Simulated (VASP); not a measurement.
# VO (R-3m) in VASP: equation of state

How stiff is VO in PBE, and what volume does it want? The cell is scaled to several volumes.

Everything below comes from runs of VASP 6.6.1. Logs are shortened: lines on timing, memory, paths and dates and some standing lists are left out, and cuts for length are marked.

## (1) The structure

Symmetry: R-3m, No. 166, trigonal system. The conventional cell has a = 3.096 Å, b = 3.096 Å, c = 7.555 Å, α = 90.00°, β = 90.00°, γ = 120.00°. V (site symmetry -3m) is surrounded by 6 O at 2.19 Å. O (site symmetry -3m) is surrounded by 6 V at 2.19 Å.

The cell comes from a database or a generator and needn't be the stable form of this composition.

## (2) Equation of state, PBE, collinear spin, ferromagnetic start, 9.82 Å³/atom (volume scaled by 0.94)

INCAR reads:

```
SYSTEM = VO
ALGO     = Normal         ! electronic algorithm
EDIFF    = 1E-7           ! SCF threshold, eV
ENCUT    = 520            ! plane-wave cutoff, eV
GGA      = PE             ! functional
ISIF     = 2              ! what is computed and relaxed
ISMEAR   = -1             ! smearing method
ISPIN    = 2              ! spin polarisation
LASPH    = .True.         ! aspherical terms in the spheres
LCHARG   = .False.        ! write CHGCAR
LMAXMIX  = 4              ! l up to which the mixer works
LORBIT   = 11             ! projections on sites
LREAL    = .False.        ! projectors in reciprocal space
LWAVE    = .False.        ! write WAVECAR
MAGMOM   = 2 0            ! initial moments
NBANDS   = 20             ! bands
NELM     = 120            ! most SCF steps
PREC     = Accurate       ! precision mode
SIGMA    = 0.05           ! smearing width, eV
```

KPOINTS reads:

```
k-points
0
Gamma
  10 10 10
  0 0 0
```

POSCAR reads:

```
VO
1.0
    1.5163032476      0.8754380881      2.4669181563
   -1.5163032476      0.8754380881      2.4669181563
    0.0000000000     -1.7508761763      2.4669181563
V O
1 1
Direct
    0.0000000000      0.0000000000      0.0000000000
    0.5000000000      0.5000000000      0.5000000000
```

Potentials or basis: VASP PAW PBE potentials, release 64 (V_sv, O).

Command:

```console
$ cat potpaw_PBE.64/V_sv/POTCAR potpaw_PBE.64/O/POTCAR > POTCAR
$ mpirun -np 1 vasp_std > vasp.out
```

OUTCAR:

```text
SYSTEM = VO
   EDIFF = 1E-7
   ENCUT = 520
   GGA = PE
   ISIF = 2
   ISMEAR = -1
   ISPIN = 2
   LASPH = .True.
   LORBIT = 11
   LREAL = .False.
   NELM = 120
   PREC = Accurate

 ion  position               nearest neighbor table
   1  0.000  0.000  0.000-   2 2.14   2 2.14   2 2.14   2 2.14   2 2.14   2 2.14
   2  0.500  0.500  0.500-   1 2.14   1 2.14   1 2.14   1 2.14   1 2.14   1 2.14

  LATTYP: Found a trigonal (rhomboedric) cell.
 ALAT       =     3.0251037296
 COS(alpha) =     0.4975167563

  Lattice vectors:

 A1 = (   1.5163032476,   0.8754380881,   2.4669181563)
 A2 = (  -1.5163032476,   0.8754380881,   2.4669181563)
 A3 = (   0.0000000000,  -1.7508761763,   2.4669181563)

Analysis of symmetry for initial positions (statically):
=====================================================================
 Subroutine PRICEL returns:
 Original cell was already a primitive cell.

 Routine SETGRP: Setting up the symmetry group for a
 trigonal (rhombohedral) supercell.

 Subroutine GETGRP returns: Found 12 space group operations
 (whereof 12 operations were pure point group operations)
 out of a pool of 12 trial point group operations.

The static configuration has the point symmetry D_3d.

Analysis of symmetry for dynamics (positions and initial velocities):
=====================================================================
 Subroutine PRICEL returns:
 Original cell was already a primitive cell.

 Routine SETGRP: Setting up the symmetry group for a
 trigonal (rhombohedral) supercell.

 Subroutine GETGRP returns: Found 12 space group operations
 (whereof 12 operations were pure point group operations)
 out of a pool of 12 trial point group operations.

The dynamic configuration has the point symmetry D_3d.

Analysis of structural, dynamic, and magnetic symmetry:
=====================================================================
 Subroutine PRICEL returns:
 Original cell was already a primitive cell.

 Routine SETGRP: Setting up the symmetry group for a
 trigonal (rhombohedral) supercell.

 Subroutine GETGRP returns: Found 12 space group operations
 (whereof 12 operations were pure point group operations)
 out of a pool of 12 trial point group operations.

The overall configuration has the point symmetry D_3d.

 Subroutine INISYM returns: Found 12 space group operations
 (whereof 12 operations are pure point group operations),
 and found     1 'primitive' translations

----------------------------------------------------------------------------------------

                                     Primitive cell

[... 133 lines left out ...]
   IALGO  =     38    algorithm
   IMIX   =      4    mixing-type and parameters
     AMIX     =   0.40;   BMIX     =  1.00
     AMIX_MAG =   1.60;   BMIX_MAG =  1.00
  volume/ion in A,a.u.               =       9.82        66.30
  Fermi-wavevector in a.u.,A,eV,Ry     =   1.618901  3.059279 35.658684  2.620839
  Thomas-Fermi vector in A             =   2.713089
   LORBIT       =     11    0 simple, 1 ext, 2 COOP (PROOUT), +10 PAW based schemes
   GGA     = PE    functional components
   LHFCALC =     F    Hartree Fock is set to
   AEXX    =    0.0000 exact exchange contribution
   IVDW    =     0    specifies the selected vdW correction
   LEPSILON=     F    determine dielectric tensor
   LRPA    =     F    only Hartree local field effects (RPA)
 spin polarized calculation
  energy-cutoff  :      520.00
  volume of cell :       19.65
 maximum number of plane-waves:       544
   NGX = 11   NGY = 11   NGZ = 11

 number of electron      19.0000008 magnetization       1.9706855

 Free energy of the ion-electron system (eV)
  ---------------------------------------------------
  ext. energy  EPLUGINS =         0.00000000
  ---------------------------------------------------
  free energy    TOTEN  =       -16.84930495 eV

  energy without entropy =      -16.82777399  energy(sigma->0) =      -16.83853947

 E-fermi :  10.7612     XC(G=0): -12.7427

 val. band max:       10.7483667420   @ k =  -0.1000   0.5000   0.1000
 cond. band min:      10.7687665643   @ k =  -0.4000   0.3000   0.2000
 fundamental gap:      0.0203998223
 Fermi energy:        10.7612233716

 spin component 1

 k-point     1 :       0.0000    0.0000    0.0000
  band No.  band energies     occupation
      1     -54.8759      1.00000
      2     -28.6221      1.00000
      3     -28.6221      1.00000
      4     -28.6189      1.00000
      5     -11.2646      1.00000
      6       5.5346      1.00000
[... 909 lines left out ...]
     19      30.7416      0.00000
     20      35.0005      0.00000

 [... further k-points ...]

 spin component 2

 k-point     1 :       0.0000    0.0000    0.0000
  band No.  band energies     occupation
      1     -53.1109      1.00000
      2     -26.8769      1.00000
      3     -26.8769      1.00000
      4     -26.8699      1.00000
      5     -11.0911      1.00000
      6       5.6531      1.00000
[... 909 lines left out ...]
     19      31.5577      0.00000
     20      35.7492      0.00000

 [... further k-points ...]
[... 5 lines left out ...]
  --------------------------------------------------------------------------------------
  -------------------------------------------------------------------------------------
  Total       -0.2840899     -0.2840899     -0.3086044      0.0000000      0.0000000      0.0000000
  in kB      -23.1658879    -23.1658879    -25.1649025      0.0000000      0.0000000      0.0000000
  external PRESSURE =     -23.8322261 kB  Pullay stress =       0.0000000 kB

 VOLUME and BASIS-vectors are now :
 -----------------------------------------------------------------------------
  energy-cutoff  :      520.00
  volume of cell :       19.65
      direct lattice vectors                 reciprocal lattice vectors
     1.516303248  0.875438088  2.466918156     0.329749343  0.190380872  0.135121359
    -1.516303248  0.875438088  2.466918156    -0.329749343  0.190380872  0.135121359
     0.000000000 -1.750876176  2.466918156     0.000000000 -0.380761744  0.135121359

 POSITION                                       TOTAL-FORCE (eV/Angst)
 -----------------------------------------------------------------------------------
      0.00000      0.00000      0.00000         0.000000     -0.000000      0.000000
      0.00000     -0.00000      3.70038        -0.000000      0.000000     -0.000000
 -----------------------------------------------------------------------------------
    total drift:                               -0.000000     -0.000000     -0.000000

  FREE ENERGIE OF THE ION-ELECTRON SYSTEM (eV)
  ---------------------------------------------------
  free  energy   TOTEN  =       -16.8493049490 eV

  energy  without entropy=      -16.8277739891  energy(sigma->0) =      -16.83853947

 total charge

# of ion       s       p       d       tot
------------------------------------------
    1        2.165   6.148   3.164  11.476
    2        1.543   3.494   0.000   5.037
--------------------------------------------------
tot          3.708   9.641   3.164  16.513

 magnetization (x)

# of ion       s       p       d       tot
------------------------------------------
    1        0.011   0.008   1.747   1.765
    2        0.001   0.057   0.000   0.058
--------------------------------------------------
tot          0.011   0.065   1.747   1.823
```

stdout:

```text
POSCAR found type information on POSCAR V O
 POSCAR found :  2 types and       2 ions
 scaLAPACK will be used
 LDA part: xc-table for (Slater+PW92), standard interpolation
 POSCAR, INCAR and KPOINTS ok, starting setup
 FFT: planning ... GRIDC
 FFT: planning ... GRID_SOFT
 FFT: planning ... GRID
 WAVECAR not read
 entering main loop
```

Run time: 39 s. Hardware: 1 thread of Intel Xeon 6975P-C (Granite Rapids), shared host; peak memory 0.18 GiB.

What came out:

- Free energy: -16.8493 eV
- Pressure: -2.4 GPa
- Band gap on the k mesh: none (metal or under the smearing width)
- Net moment: 1.97 μB per cell
- Site moments: V +1.76; O +0.06 μB
- Valence electrons inside the program's atomic spheres: V 11.48; O 5.04

Caveat: semilocal functionals often make such compounds metallic where correlation or magnetic order opens a gap, which also shifts bond lengths.

## (3) Equation of state, PBE, collinear spin, ferromagnetic start, 10.03 Å³/atom (volume scaled by 0.96)

INCAR reads:

```
SYSTEM = VO
PREC     = Accurate       ! precision mode
ENCUT    = 520            ! plane-wave cutoff, eV
EDIFF    = 1E-7           ! SCF threshold, eV
ISMEAR   = -1             ! smearing method
SIGMA    = 0.05           ! smearing width, eV
LREAL    = .False.        ! projectors in reciprocal space
LASPH    = .True.         ! aspherical terms in the spheres
NELM     = 100            ! most SCF steps
ALGO     = Normal         ! electronic algorithm
ISIF     = 2              ! what is computed and relaxed
LWAVE    = .False.        ! write WAVECAR
LCHARG   = .False.        ! write CHGCAR
ISPIN    = 2              ! spin polarisation
MAGMOM   = 2 0            ! initial moments
LORBIT   = 11             ! projections on sites
LMAXMIX  = 4              ! l up to which the mixer works
GGA      = PE             ! functional
NBANDS   = 20             ! bands
```

KPOINTS reads:

```
regular mesh
0
Gamma
  10 10 10
  0 0 0
```

POSCAR reads:

```
VO
1.0
    1.5269817913      0.8816033482      2.4842913918
   -1.5269817913      0.8816033482      2.4842913918
    0.0000000000     -1.7632066965      2.4842913918
V O
1 1
Direct
    0.0000000000      0.0000000000      0.0000000000
    0.5000000000      0.5000000000      0.5000000000
```

Potentials or basis: VASP PAW PBE potentials, release 64 (V_sv, O).

Command:

```console
$ cat potpaw_PBE.64/V_sv/POTCAR potpaw_PBE.64/O/POTCAR > POTCAR
$ mpirun -np 1 vasp_std > vasp.out
```

Wall time 46 s (1 thread of Intel Xeon 6975P-C (Granite Rapids), shared host); peak memory 0.18 GiB.

It converged, with:

```yaml
Free_energy: -16.8415 eV
Pressure: -3.7 GPa
Band_gap_on_the_k_mesh: none (metal or under the smearing width)
Net_moment: 2.19 μB per cell
Site_moments: V +1.95; O +0.06 μB
Valence_electrons_inside_the_program's_atomic_spheres: V 11.45; O 5.03
```

Caveat: semilocal functionals often make such compounds metallic where correlation or magnetic order opens a gap, which also shifts bond lengths.

## (4) Equation of state, PBE, collinear spin, ferromagnetic start, 10.24 Å³/atom (volume scaled by 0.98)

INCAR reads:

```
PREC = Accurate
ENCUT = 520
EDIFF = 1E-7
ISMEAR = -1
SIGMA = 0.05
LREAL = False
LASPH = True
NELM = 100
ALGO = Normal
ISIF = 2
LWAVE = False
LCHARG = False
ISPIN = 2
MAGMOM = 2 0
LORBIT = 11
LMAXMIX = 4
GGA = PE
NBANDS = 20
```

KPOINTS reads:

```
regular mesh
0
Gamma
  10 10 10
```

POSCAR reads:

```
VO
1.0
    1.5375130330      0.8876835634      2.5014249773
   -1.5375130330      0.8876835634      2.5014249773
    0.0000000000     -1.7753671270      2.5014249773
V O
1 1
Direct
    0.0000000000      0.0000000000      0.0000000000
    0.5000000000      0.5000000000      0.5000000000
```

Command:

```console
$ cat potpaw_PBE.64/V_sv/POTCAR potpaw_PBE.64/O/POTCAR > POTCAR
$ mpirun -np 1 vasp_std > vasp.out
```

Wall time 49 s (1 thread of Intel Xeon 6975P-C (Granite Rapids), shared host); peak memory 0.18 GiB.

It converged, with:

| Quantity | Value |
| --- | --- |
| Free energy | -16.8292 eV |
| Pressure | -6.4 GPa |
| Band gap on the k mesh | none (metal or under the smearing width) |
| Net moment | 2.27 μB per cell |
| Site moments | V +2.02; O +0.06 μB |
| Valence electrons inside the program's atomic spheres | V 11.43; O 5.02 |

Caveat: semilocal functionals often make such compounds metallic where correlation or magnetic order opens a gap, which also shifts bond lengths.

## (5) Equation of state, PBE, collinear spin, ferromagnetic start, 10.66 Å³/atom (volume scaled by 1.02)

INCAR reads:

```
SYSTEM = VO
ALGO = Normal
EDIFF = 1E-7
ENCUT = 520
GGA = PE
ISIF = 2
ISMEAR = -1
ISPIN = 2
LASPH = .TRUE.
LCHARG = .FALSE.
LMAXMIX = 4
LORBIT = 11
LREAL = .FALSE.
LWAVE = .FALSE.
MAGMOM = 2 0
NBANDS = 20
NELM = 150
PREC = Accurate
SIGMA = 0.05
```

KPOINTS reads:

```
k-points
0
G
  10 10 10
  0 0 0
```

POSCAR reads:

```
VO
1.0
    1.5581532547      0.8996002010      2.5350051585
   -1.5581532547      0.8996002010      2.5350051585
    0.0000000000     -1.7992004021      2.5350051585
V O
1 1
Direct
    0.0000000000      0.0000000000      0.0000000000
    0.5000000000      0.5000000000      0.5000000000
```

Command:

```console
$ cat potpaw_PBE.64/V_sv/POTCAR potpaw_PBE.64/O/POTCAR > POTCAR
$ mpirun -np 1 vasp_std > vasp.out
```

Wall time 45 s (1 thread of Intel Xeon 6975P-C (Granite Rapids), shared host); peak memory 0.19 GiB.

It converged, with:

| Item | Value |
| --- | --- |
| Free energy | -16.7838 eV |
| Pressure | -11.1 GPa |
| Band gap on the k mesh | none (metal or under the smearing width) |
| Net moment | 2.39 μB per cell |
| Site moments | V +2.13; O +0.06 μB |
| Valence electrons inside the program's atomic spheres | V 11.38; O 5.00 |

Caveat: semilocal functionals often make such compounds metallic where correlation or magnetic order opens a gap, which also shifts bond lengths.

## (6) Equation of state, PBE, collinear spin, ferromagnetic start, 10.87 Å³/atom (volume scaled by 1.04)

INCAR reads:

```
PREC = Accurate
ENCUT = 520
EDIFF = 1E-7
ISMEAR = -1
SIGMA = 0.05
LREAL = F
LASPH = T
NELM = 100
ALGO = Normal
ISIF = 2
LWAVE = F
LCHARG = F
ISPIN = 2
MAGMOM = 2 0
LORBIT = 11
LMAXMIX = 4
GGA = PE
NBANDS = 20
```

KPOINTS reads:

```
regular mesh
0
Gamma
  10 10 10
```

POSCAR reads:

```
VO
1.0
    1.5682714165      0.9054419245      2.5514666922
   -1.5682714165      0.9054419245      2.5514666922
    0.0000000000     -1.8108838490      2.5514666922
V O
1 1
Direct
    0.0000000000      0.0000000000      0.0000000000
    0.5000000000      0.5000000000      0.5000000000
```

Potentials or basis: VASP PAW PBE potentials, release 64 (V_sv, O).

Command:

```console
$ cat potpaw_PBE.64/V_sv/POTCAR potpaw_PBE.64/O/POTCAR > POTCAR
$ mpirun -np 1 vasp_std > vasp.out
```

It took 43 s on 1 thread of Intel Xeon 6975P-C (Granite Rapids), shared host; peak memory 0.2 GiB.

Results (log left out):

* Free energy: -16.7535 eV
* Pressure: -12.5 GPa
* Band gap on the k mesh: none (metal or under the smearing width)
* Net moment: 2.48 μB per cell
* Site moments: V +2.21; O +0.05 μB
* Valence electrons inside the program's atomic spheres: V 11.36; O 4.99

Caveat: semilocal functionals often make such compounds metallic where correlation or magnetic order opens a gap, which also shifts bond lengths.

## (7) Equation of state, PBE, collinear spin, ferromagnetic start, 11.08 Å³/atom (volume scaled by 1.06)

INCAR reads:

```
PREC = Accurate
ENCUT = 520
EDIFF = 1E-7
ISMEAR = -1
SIGMA = 0.05
LREAL = False
LASPH = True
NELM = 150
ALGO = Normal
ISIF = 2
LWAVE = False
LCHARG = False
ISPIN = 2
MAGMOM = 2 0
LORBIT = 11
LMAXMIX = 4
GGA = PE
NBANDS = 20
```

KPOINTS is that of step 6.

POSCAR reads:

```
VO
1.0
    1.5782606758      0.9112092260      2.5677185106
   -1.5782606758      0.9112092260      2.5677185106
    0.0000000000     -1.8224184520      2.5677185106
V O
1 1
Direct
    0.0000000000      0.0000000000      0.0000000000
    0.5000000000      0.5000000000      0.5000000000
```

Command:

```console
$ cat potpaw_PBE.64/V_sv/POTCAR potpaw_PBE.64/O/POTCAR > POTCAR
$ mpirun -np 1 vasp_std > vasp.out
```

Run time: 43 s. Hardware: 1 thread of Intel Xeon 6975P-C (Granite Rapids), shared host; peak memory 0.19 GiB.

Results (log left out):

| Quantity | Value |
| --- | --- |
| Free energy | -16.7194 eV |
| Pressure | -14.2 GPa |
| Band gap on the k mesh | none (metal or under the smearing width) |
| Net moment | 2.54 μB per cell |
| Site moments | V +2.26; O +0.05 μB |
| Valence electrons inside the program's atomic spheres | V 11.35; O 4.99 |

Caveat: semilocal functionals often make such compounds metallic where correlation or magnetic order opens a gap, which also shifts bond lengths.

## (8) Equation of state, PBE, collinear spin, ferromagnetic start

Potentials or basis: VASP PAW PBE potentials, release 64 (V_sv, O).

No new run: the results of the series are fitted here.

Results:

- Equilibrium volume: 9.74 Å³/atom (rough: see the caveat)
- Bulk modulus at fixed shape and positions: 138 GPa (rough)

Energy against volume, from the lowest point:
```
volume (Å³/atom)  energy (meV/atom)
           9.824               0.00
          10.033               3.89
          10.242              10.06
          10.451              19.88
          10.660              32.77
          10.869              47.88
          11.078              64.97
```

Caveat: the minimum lies near or beyond the end of the volumes run; the cell was scaled at fixed shape and fractional positions, which overstates the stiffness of a crystal with free parameters, most of all of layers and chains.
